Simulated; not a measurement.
A 6-atom cell of SrIF (P4/nmm) from a materials database, relaxed with r2SCAN+rVV10. Space group P4/nmm (No. 129), tetragonal; a = 4.247 Å, c = 8.768 Å in the conventional setting, 26.36 Å³ an atom. Around Sr lie 4 F at 2.50 Å and 4 I at 3.40 Å; around I lie 4 Sr at 3.40 Å; around F lie 4 Sr at 2.50 Å.

The axes x, y and z are those of this cell:
```
CELL_PARAMETERS angstrom
4.24693 0.00000 0.00000
0.00000 4.24693 0.00000
0.00000 0.00000 8.76764
ATOMIC_POSITIONS crystal
Sr 0.50000 0.00000 0.15065
Sr 0.00000 0.50000 0.84935
I 0.50000 0.00000 0.66783
I 0.00000 0.50000 0.33217
F 0.50000 0.50000 0.00000
F 0.00000 0.00000 0.00000
```

Unstrained: With PBE the gap is 4.463 eV and direct, at Γ. With r2SCAN the gap is 5.015 eV and direct, at Γ. HSE06 gives a direct gap of 5.525 eV at Γ. Meshes: PBE 6×6×4, r2SCAN 6×6×4, HSE06 4×4×2. Strains are changes of length per length. After each strain the atoms were relaxed again with r2SCAN+rVV10 in this cell and within any symmetry left, so distortions that break it or need a larger cell weren't tested; points keep the names that they have in the unstrained zone. Spin-unpolarised throughout; all numbers are computed.

Question: Estimate what isotropic +5.41 % on every length does to the gap.

Answer: PBE: the gap goes from 4.463 to 4.201 eV (-0.262 eV). r2SCAN: the gap goes from 5.015 to 4.900 eV (-0.114 eV). HSE06: the gap goes from 5.525 to 5.252 eV (-0.273 eV).

Question: Estimate what isotropic -3.34 % on every length does to the gap.

Answer: PBE: the gap goes from 4.463 to 4.099 eV (-0.364 eV). r2SCAN: the gap goes from 5.015 to 4.625 eV (-0.389 eV). HSE06: the gap goes from 5.525 to 5.117 eV (-0.408 eV).

Question: Apply uniaxial +0.41 % along z, other directions held. How far does the gap move, against the unstrained cell?

Answer: PBE: the gap goes from 4.463 to 4.458 eV (-0.005 eV). r2SCAN: the gap goes from 5.015 to 5.028 eV (+0.014 eV). HSE06: the gap goes from 5.525 to 5.542 eV (+0.016 eV).

No spin-orbit coupling is included; it can move band edges with weight on the heavy atoms by tenths of an eV.

The meshes of the hybrids are coarse, so their gaps aren't converged to the digits shown.

Wall times with 6 atoms in the input: PBE single point (4 runs), 3.3 to 4.2 s each; r2SCAN single point (4 runs), 6.5 to 8.7 s each; HSE06 single point (4 runs), 51 to 78 s each. They ran on 4 threads of AMD EPYC 7R43 (Zen 3). Launch command: `dft run input.yaml --threads 4 --pin off --max-ram 4608MiB --backend cpu --events-out ev --progress --plain --runs-dir out`. Each time covers all that its run computed. The hosts were shared with other jobs. The program was a development build.
